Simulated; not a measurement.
**Varying the input for Cs$_{2}$KInCl$_{6}$**

All trials start from this input:

```yaml
crystal:
  lattice:
    - [0.0, 5.578127, 5.578127]
    - [5.578127, 0.0, 5.578127]
    - [5.578127, 5.578127, 0.0]
  atoms:
    - { symbol: K, position: [0.5, 0.5, 0.5] }
    - { symbol: Cs, position: [0.75, 0.75, 0.75] }
    - { symbol: Cs, position: [0.25, 0.25, 0.25] }
    - { symbol: In, position: [0.0, 0.0, 0.0] }
    - { symbol: Cl, position: [0.771426, 0.228574, 0.228574] }
    - { symbol: Cl, position: [0.228574, 0.228574, 0.771426] }
    - { symbol: Cl, position: [0.228574, 0.771426, 0.771426] }
    - { symbol: Cl, position: [0.228574, 0.771426, 0.228574] }
    - { symbol: Cl, position: [0.771426, 0.228574, 0.771426] }
    - { symbol: Cl, position: [0.771426, 0.771426, 0.228574] }
basis:
  ecutwfc: 420
kpoints:
  mp_grid: { grid: [2, 2, 2] }
hamiltonian:
  xc: pbe
scf:
  occupations: { method: gaussian, width: 0.1 }
output:
  forces: true
  stress: true
  eigenvalues: true
```

Command:

```bash
dft run input.yaml --threads 2 --pin off --max-ram 2662MiB --backend cpu --events-out ev --progress --plain --runs-dir out
```

The run converges in 6 SCF iterations on 3 irreducible k-points: pressure 0.02 GPa, largest force 0.003 eV/Å, gap on the sampled k-points 3.45 eV.

Settings here are deliberately varied, not converged. Each trial's input is given as a difference from the reference's; energies are extrapolated to zero smearing where there is one, and pressure is positive in compression. Charged cells sit in a uniform background, and their pressures hang on that convention.

Trial 1:

```diff
 crystal:
   atoms:
-    - { symbol: In, position: [0.0, 0.0, 0.0] }
+    - { symbol: In, position: [0.0, 0.0, 0.0], spin: 5.0 }
 basis:
-  ecutwfc: 420
+  ecutwfc: 320
 kpoints:
-  mp_grid: { grid: [2, 2, 2] }
+  mp_grid: { grid: [1, 1, 1] }
+  band_path: { path: [VBM, CBM], npoints: 5 }
 scf:
+  lower_state_search: "off"
+  n_extra_bands: 5
+  convergence: { dr2_threshold: "1e-11 eV" }
 output:
-  eigenvalues: true
+  eigenvalues: false
+  populations: true
+magnetization:
+  spin_polarized: true
```

The run converges in 15 SCF iterations on 1 irreducible k-point: energy 209 meV per atom above the reference, pressure 2.26 GPa, largest force 0.152 eV/Å, cell moment 0.00 μB. It warns that the cutoff lies under the recommended one, 420 eV for these potentials; that the bands leave little room for a larger moment; that the starting moments were lost.

Trial 2:

```diff
 kpoints:
-  mp_grid: { grid: [2, 2, 2] }
+  mp_grid: { grid: [2, 2, 2], shift: [0.95, 0.48, 0.35] }
```

The run converges in 6 SCF iterations on 8 irreducible k-points: energy 2.11 meV per atom below the reference, pressure -0.02 GPa, largest force 0.003 eV/Å, gap on the sampled k-points 3.80 eV. It warns that the mesh lowers the symmetry.

Trial 3:

```diff
+total_charge: -1
 scf:
-  occupations: { method: gaussian, width: 0.1 }
+  occupations: { method: tetrahedron_uncorrected }
 output:
+  dos: { projected: true }
```

The run converges in 10 SCF iterations on 3 irreducible k-points: pressure 2.04 GPa (with the neutralising background of the charged cell), largest force 1.340 eV/Å, no gap. It warns that the printed bands weren't solved further after the SCF.

Trial 4:

```diff
 basis:
-  ecutwfc: 420
+  ecutwfc: "10 Ha"
 hamiltonian:
+  hubbard:
+    sites: [{ species: In, l: d, u_eff: 4.7 }]
+    projectors: ortho-atomic
 scf:
-  occupations: { method: gaussian, width: 0.1 }
+  occupations: { method: fixed, width: 0.1 }
+  max_iter: 81
```

The run converges in 8 SCF iterations on 3 irreducible k-points: pressure 0.07 GPa, largest force 0.021 eV/Å, gap on the sampled k-points 3.45 eV. It warns that the cutoff lies under the recommended one, 420 eV for these potentials; that the smearing width isn't read. Under a U the state reached may not be the lowest.

Trial 5:

```diff
 crystal:
   lattice:
-    - [0.0, 5.578127, 5.578127]
-    - [5.578127, 0.0, 5.578127]
-    - [5.578127, 5.578127, 0.0]
+    - [0.0, 5.3696174887, 5.3696174887]
+    - [5.3696174887, 0.0, 5.3696174887]
+    - [5.3696174887, 5.3696174887, 0.0]
 basis:
-  ecutwfc: 420
+  ecutwfc: 40
 scf:
+  max_iter: 100
```

It warns that the cutoff lies under the recommended one, 420 eV for these potentials. The SCF settles after 13 iterations, but the program refuses the result:

```text
Error: refused after 13 iterations: one_centre_occupation = 2.09e0 (threshold 2.00e0); read on the In atom at site 3 (counted from 0), in its partial waves of l = 0. The loop had accepted its state. The figure is how many electrons the atom's PAW partial-wave expansion lays in one spin orbital inside its sphere …
```

Next try, with these keys changed back:

```diff
 basis:
-  ecutwfc: 40
+  ecutwfc: 420
```

The run converges in 6 SCF iterations on 3 irreducible k-points: energy 36.9 meV per atom above the reference, pressure 3.50 GPa, largest force 0.675 eV/Å, gap on the sampled k-points 4.16 eV.

Trial 6:

```diff
 hamiltonian:
-  xc: pbe
+  xc: blyp
 scf:
+  n_extra_bands: 8
+magnetization:
+  spin_polarized: true
+  initial_magnetization: 5.0
+  spin_locking: { lock_magnetization: hard }
```

The run converges in 11 SCF iterations on 3 irreducible k-points: pressure 6.10 GPa, largest force 1.323 eV/Å, cell moment 5.00 μB. It warns that the bands leave little room for a larger moment; that the SCF threshold is loose for the stress. Forces of BLYP on these PAW sets can be off by 10 %.

Time and hardware: 8 timed runs behind this (inputs of 10 atoms; 1 unconverged or failed) lasted 0.89 to 28 s of wall time each (median 4.7 s), on 2 threads (processor not recorded). Of these: PBE+U single point, 3 s; PBE single point (5 runs), 3.6 to 28 s each; BLYP single point, 12 s. Each time covers all that its run computed. The program was a development build.
